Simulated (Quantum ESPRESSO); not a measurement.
The system is HCl.

```
Cl H
1.0
     0.00000    2.67500    2.85500
     2.51500    0.00000    2.85500
     2.51500    2.67500    0.00000
Cl H
1 1
Direct
  0.50000 0.50000 0.50000
  0.00000 0.00000 0.00000
```

- Program: Quantum ESPRESSO 7.5
- Task: single point
- Functional: PBE
- Potentials or basis: SSSP 1.3 efficiency PBE
- Cutoff: 816 eV
- Density cutoff: 6531 eV
- k mesh: 9 × 9 × 9
- Occupations: fermi-dirac, width 0.05 eV
- Spin: no spin polarisation

On this cell: pressure -9.2 GPa; largest force under 0.003 eV/Å; band gap on the k mesh none (metal or under the smearing width).

The same run follows on a disturbed copy (atoms moved at random, drawn with an rms of 0.05 Å):

```xyz
2
Lattice="0.0000 2.6750 2.8550 2.5150 0.0000 2.8550 2.5150 2.6750 0.0000" Properties=species:S:1:pos:R:3 pbc="T T T"
Cl    2.5149    2.6799    2.8138
H     0.0286    0.0064    0.0460
```

Task: What changes?

Result: The energy (extrapolated to zero smearing) moves by -4.7 meV/atom; pressure -9.2 GPa; largest force 0.241 eV/Å; band gap on the k mesh none (metal or under the smearing width).

Forces on the atoms (eV/Å):
```
Cl  -0.187 -0.006 -0.152
H    0.187  0.006  0.152
```

Stress tensor (GPa, compression positive):
```
-14.41   0.00   0.08
  0.00  -8.34   0.00
  0.08   0.00  -4.87
```

The energy falls, though the first cell shows no forces: that form is unstable against this distortion, unless noise or another electronic state is at work.

Time and hardware: of two timed runs behind this (PBE single point; inputs of 2 atoms), the shorter took 47 s of wall time and the longer 2.1 min, on one thread of Arm Neoverse V1. Launch command: `OMP_NUM_THREADS=1 pw.x -in pw.in > pw.out`. The hosts were shared with other jobs.
